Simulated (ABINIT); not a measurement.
Set up this calculation in ABINIT 10.8.3 (patched build), as the native input.

```
Task                                            : band structure
Functional                                      : revPBE
Potentials or basis                             : JTH PAW PBE v2.0 sp
Cutoff                                          : 544 eV
k mesh                                          : 8 × 8 × 8
Occupations                                     : fermi-dirac, width 0.05 eV
Spin                                            : no spin polarisation
Fine-grid cutoff                                : 1088.46 eV
Exchange and correlation inside the PAW spheres : full angular mesh (pawxcdev 0, this build's default; the released program takes 1)
```

AlAs:

```
As Al
1.0
     0.00000    2.83040    2.83040
     2.83040    0.00000    2.83040
     2.83040    2.83040    0.00000
As Al
1 1
Direct
  0.75000 0.75000 0.75000
  0.00000 0.00000 0.00000
```

One way to write it, as run:

run.abi

```
# Datasets: ground state, then fixed potential
ndtset 2

# Pseudopotentials
pp_dirpath "./"
pseudos "As.GGA_PBE-JTH_sp.xml, Al.GGA_PBE-JTH.xml"

# Structure
acell 3*1.0 Angstrom
rprim
     0.0000000000     2.8304000000     2.8304000000
     2.8304000000     0.0000000000     2.8304000000
     2.8304000000     2.8304000000     0.0000000000
ntypat 2
znucl 33 13
natom 2
typat 1 2
xred
     0.7500000000     0.7500000000     0.7500000000
     0.0000000000     0.0000000000     0.0000000000

# Plane-wave basis
ecut 544.227725 eV
pawecutdg 40.0

# Exchange and correlation
ixc 14

# Bands and occupations
occopt 3
tsmear 0.05 eV

# SCF cycle
nstep 100

# Output
iomode 3
prtwf 0
prteig 0
prtebands 0
prtden1 1

# Dataset 1
kptopt1 1
ngkpt1 8 8 8
nshiftk1 1
shiftk1 0.0 0.0 0.0
nband1 8
tolvrs1 1.0e-9

# Dataset 2: bands along G-X-W-K-G-L-U-W-L-K
iscf2 -2
getden2 1
nband2 12
nbdbuf2 2
tolwfr2 1.0e-12
kptopt2 -9
ndivsm2 5
prteig2 1
prtvol2 -3
kptbounds2
     0.0000000000     0.0000000000     0.0000000000
     0.5000000000     0.0000000000     0.5000000000
     0.5000000000     0.2500000000     0.7500000000
     0.3750000000     0.3750000000     0.7500000000
     0.0000000000     0.0000000000     0.0000000000
     0.5000000000     0.5000000000     0.5000000000
     0.6250000000     0.2500000000     0.6250000000
     0.5000000000     0.2500000000     0.7500000000
     0.5000000000     0.5000000000     0.5000000000
     0.3750000000     0.3750000000     0.7500000000
```

Potentials or basis: JTH PAW PBE v2.0 sp.

Run with:

```bash
$ abinit run.abi > log 2>&1
```

It gave:

```json
{
  "Pressure": "3.8 GPa",
  "Band gap on the k mesh": "1.49 eV, indirect (least direct gap 2.16 eV)",
  "Band gap along the path": "1.49 eV, indirect (least direct gap 2.16 eV)",
  "Valence electrons inside the program's atomic spheres": "As 2.81; Al 0.74"
}
```

Caveat: the PAW data sets were made with another functional, which shifts forces and pressure a little; this set keeps more shells in the core, which shifts pressures and gaps.

Wall time 26 s on 1 thread of Arm Neoverse V1, with other jobs on the host, peak memory 0.12 GiB.
